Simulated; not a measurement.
## Compressing Nb$_{3}$Si: a fit and a missing row

Nb$_{3}$Si, Pm-3m, a = 4.060 Å. The structure is a COD entry; whether it is the stable form wasn't checked. The program: r2SCAN, PAW, 500 eV, Γ-centred 10×10×10 mesh on 4 atoms, Gaussian smearing 0.10 eV; no spin polarisation. Symmetry fixes shape and atoms, so the cell is only scaled; pressure is positive in compression.

| V (Å³/atom) | P (GPa) |
| --- | --- |
| 15.725 | ? |
| 16.227 | 5.95 |
| 16.729 | 0.00 |
| 17.230 | -5.13 |
| 17.732 | -9.55 |

Task: Take V0 = 16.729 Å³/atom, fit the third-order Birch–Murnaghan form to the other rows, and predict the missing pressure.

Result: With the Eulerian strain f = ½[(V0/V)^(2/3) − 1] and y = P/[3f(1 + 2f)^(5/2)], the form is the line y = B0 + 1.5 B0 (B0′ − 4) f. Rows (f, y): 0.01026, 183.7; -0.00974, 184.4; -0.01904, 184.2. Means f = -0.006173, y = 184.10; Σ(Δf)² = 0.0004483, ΣΔfΔy = -0.008930; the slope is their ratio. y = 184.0 − 19.92 f GPa, so B0 = 184.0 GPa and B0′ = 4 + 2 × (-19.92)/(3 × 184.0) = 3.93. At V = 15.725, f = 0.02106, y = 183.58 and P = 12.86 GPa. The run gave 12.85 GPa, so the fit is 0.01 GPa too high, within twice the rms miss on the fitted rows (0.006 GPa). The form still works here, 33 % of the fitted range beyond its end.

Cost: 5 runs of about 1.7 core-minutes in all, on Arm Neoverse V1 (shared hosts).